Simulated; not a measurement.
CuPt: the effect of functional

CuPt:

```
CELL_PARAMETERS angstrom
1.36230 0.78652 4.24445
-1.36230 0.78652 4.24445
0.00000 -1.57305 4.24445
ATOMIC_POSITIONS crystal
Pt 0.50000 0.50000 0.50000
Cu 0.00000 0.00000 0.00000
```

The cell comes from a database or a generator and needn't be the stable form of this composition.

Alike in all runs:

| Quantity | Value |
| --- | --- |
| Program | unnamed code |
| Task | band structure |
| Potentials or basis | all-electron LAPW, scalar-relativistic |
| Cutoff | 288 eV (chosen from the basis error) |
| Basis error allowed | 0.001 eV/atom |
| k mesh | 11 × 11 × 11 |
| Occupations | fermi-dirac, width 0.05 eV |
| Spin | no spin polarisation |

| functional | pressure (GPa) |
| --- | --- |
| PBE | ? |
| LDA | -9.6 |
| PBEsol | -3.9 |

**Question.** What does the run with functional PBE give?

**Answer.** Pressure 5.6 GPa.

Time and hardware: 3 timed runs behind this (inputs of 2 atoms) needed 62 to 84 s of wall time each, on one thread of Intel Xeon at 2.7 GHz. The hosts were shared, so the times are rough. The program was a development build.
